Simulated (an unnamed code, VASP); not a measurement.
# Si2Ru in VASP and in the unnamed code

INCAR

```
  ALGO = Normal
  EDIFF = 1E-7
  ENCUT = 520
  GGA = PE
  ISIF = 2
  ISMEAR = -1
  LASPH = True
  LCHARG = False
  LREAL = False
  LWAVE = False
  NBANDS = 18
  NELM = 100
  PREC = Accurate
  SIGMA = 0.05
```

KPOINTS

```
k-points
0
Gamma
  8 8 8
```

Contents of POSCAR:

```
Si2Ru
1.0
    0.0000000000      2.8028934278      2.8028934278
    2.8028934278      0.0000000000      2.8028934278
    2.8028934278      2.8028934278      0.0000000000
Ru Si
1 2
Direct
    0.0000000000      0.0000000000      0.0000000000
    0.7500000000      0.7500000000      0.7500000000
    0.2500000000      0.2500000000      0.2500000000
```

File input.yaml:

```yaml
crystal:
  lattice:
    - [0.0, 2.8028934278, 2.8028934278]
    - [2.8028934278, 0.0, 2.8028934278]
    - [2.8028934278, 2.8028934278, 0.0]
  atoms:
    - { symbol: Ru, position: [0.0, 0.0, 0.0] }
    - { symbol: Si, position: [0.75, 0.75, 0.75] }
    - { symbol: Si, position: [0.25, 0.25, 0.25] }
hamiltonian:
  xc: pbe
  pseudopotentials: { kind: paw }
kpoints:
  mp_grid: { grid: [8, 8, 8] }
scf:
  occupations: { method: fermi_dirac, width: 0.05 }
output:
  forces: true
  stress: true
  eigenvalues: true
```

Change from the starting cell: volume scaled by 0.96.

Alike in both runs: task single point; functional PBE; k mesh 8 × 8 × 8; occupations fermi-dirac, width 0.05 eV; no spin polarisation.

|  | VASP | unnamed code |
| --- | --- | --- |
| version | VASP 6.6.1 | unnamed code |
| potentials or method | VASP PAW PBE potentials, release 64 (Ru_pv, Si) | unnamed-code PAW |
| plane-wave cutoff (eV) | 520 | 420 |
| valence electrons in the cell | 22 | 24 |

|  | VASP | unnamed code | unnamed code less VASP |
| --- | --- | --- | --- |
| gap on the k mesh at the Fermi level (eV) | none | none | - |
| pressure (GPa) | 7.0 | 7.0 | +0.01 |

A gap of «none» marks a metal or a gap that the smearing closes. The functional is the same, so the differences come from potentials, cutoffs and numerics. The two sets of potentials don't hold the same shells in valence.

Time and hardware:

|  | VASP | unnamed code |
| --- | --- | --- |
| wall time | not given | 0.61 s |
| run on | 1 core | 2 threads |
| processor | Intel Xeon Platinum 8488C (Sapphire Rapids) | Intel Xeon 6975P-C (Granite Rapids) |
| launch command | `mpirun -np 1 vasp_std > vasp.out` | `dft run input.yaml --threads 2 --pin off --max-ram 5120MiB --backend cpu --events-out ev --progress --plain --runs-dir out` |

Each time is that of a single run on a host shared with other jobs, which can slow it. A run may also have computed things that aren't shown. The unnamed code was a development build. These times show the scale of the cost.
